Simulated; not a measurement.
All numbers below come from DFT PBE, scalar-relativistic, plane waves, PAW. Settings: cutoff 420 eV, Γ-centred meshes spaced at most about 0.3 Å⁻¹ (2π included), Gaussian smearing. No spin polarisation.

All energies are static (0 K, no zero-point motion).

Compare these two cells of KI, each relaxed at this level.

A.

```xyz
2
Lattice="4.8969 0.0000 0.0000 0.0000 4.8969 0.0000 0.0000 0.0000 6.9881" Properties=species:S:1:pos:R:3 pbc="T T T"
K     0.0000    0.0000    3.4941
I     2.4485    2.4485    3.4941
```

B.

```xyz
2
Lattice="0.0000 3.5891 3.5891 3.5891 0.0000 3.5891 3.5891 3.5891 0.0000" Properties=species:S:1:pos:R:3 pbc="T T T"
K     0.0000    0.0000    0.0000
I     3.5891    3.5891    3.5891
```

Problem. Which form is favoured at zero pressure, and by what margin per atom?

Solution. B is lower, by 138 meV/atom. A has space group P4/mmm (No. 123), 83.8 Å³/atom and a gap of 3.65 eV on its mesh; B has the rock salt type, space group Fm-3m (No. 225), 46.2 Å³/atom and a gap of 3.86 eV. Counting I atoms around K (those within 1.25 times the shortest such distance or 1.15 times the sum of covalent radii), A has K 4 and B has K 6. In A, K has 4 I at 3.46 Å; I has 4 K at 3.46 Å. In B, K is surrounded by 6 I at 3.59 Å; I has 6 K at 3.59 Å. Origin: A, invented; B, reached from a cell as deposited in COD, among other starts.

No dispersion correction is applied, so the spacing and binding between layers, chains or molecules are poorly described (P4/mmm), and this can change margins and order among such cells. These runs have no spin–orbit coupling, which can matter for I. Kohn–Sham gaps at this level usually fall short of measured ones. The missing spin–orbit coupling can work the other way here. Cells relaxed within their symmetry can be saddle points.
